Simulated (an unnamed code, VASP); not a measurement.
BH3: VASP beside the unnamed code

```
B H
1.0
     4.29060    6.18906    0.00000
    -4.29060    6.18906    0.00000
    -2.76698    0.00000    5.54079
B H
8 24
Direct
  0.65685 0.79934 0.35538
  0.15685 0.29934 0.35538
  0.54934 0.40685 0.14462
  0.04934 0.90685 0.14462
  0.34315 0.20066 0.64462
  0.84315 0.70066 0.64462
  0.45066 0.59315 0.85538
  0.95066 0.09315 0.85538
  0.48102 0.86780 0.32868
  0.98102 0.36780 0.32868
  0.61780 0.23102 0.17132
  0.11780 0.73102 0.17132
  0.51898 0.13220 0.67132
  0.01898 0.63220 0.67132
  0.38220 0.76898 0.82868
  0.88220 0.26898 0.82868
  0.70847 0.79628 0.18963
  0.20847 0.29628 0.18963
  0.04628 0.95847 0.31037
  0.54628 0.45847 0.31037
  0.29153 0.20372 0.81037
  0.79153 0.70372 0.81037
  0.95372 0.04153 0.68963
  0.45372 0.54153 0.68963
  0.25487 0.11375 0.52405
  0.75487 0.61375 0.52405
  0.86375 0.00487 0.97595
  0.36375 0.50487 0.97595
  0.74513 0.88625 0.47595
  0.24513 0.38625 0.47595
  0.13625 0.99513 0.02405
  0.63625 0.49513 0.02405
```

Alike in both runs: task electric field gradients; functional PBE; k mesh 3 × 3 × 4; no spin polarisation.

|  | VASP | unnamed code |
| --- | --- | --- |
| version | VASP 6.6.1 | unnamed code |
| potentials or method | VASP PAW PBE potentials, release 64 (B, H) | plane-wave PAW, scalar-relativistic |
| plane-wave cutoff (eV) | 520 | 420 |
| occupations | gaussian, width 0.01 eV | fixed |
| valence electrons in the cell | 48 | 48 |

VASP gave:

* gap on the k mesh at the Fermi level (eV): 5.28
* rms of the force components (eV/Å): 0.072
* Vzz of the field gradient on the site that differs most (V/Å²): 32.1

Task: Which values does the unnamed code return?

Result: gap on the k mesh at the Fermi level (eV): 5.28; rms of the force components (eV/Å): 0.069; Vzz of the field gradient on the site that differs most (V/Å²): 28.4.

Atom by atom the forces differ by 0.004 eV/Å (rms over components).

Caveats: an odd mesh through Γ misses points on the zone boundary, where band edges often lie. Expect the measured gap to be larger: semilocal functionals such as PBE lack the derivative discontinuity.

How long it took:

|  | VASP | unnamed code |
| --- | --- | --- |
| wall time | not given | 53 s |
| run on | 1 core | 1 thread |
| processor | Intel Xeon Platinum 8259CL (Skylake/Cascade Lake) | Arm Neoverse V2 |
| launch command | `mpirun -np 1 vasp_std > vasp.out` | `dft run input.yaml --threads 1 --pin off --max-ram 2560MiB --backend cpu --events-out ev --progress --plain --runs-dir out` |

Each time is that of a single run on a host shared with other jobs, which can slow it. A time includes anything else that the run computed. The unnamed code was a development build. These times show the scale of the cost.
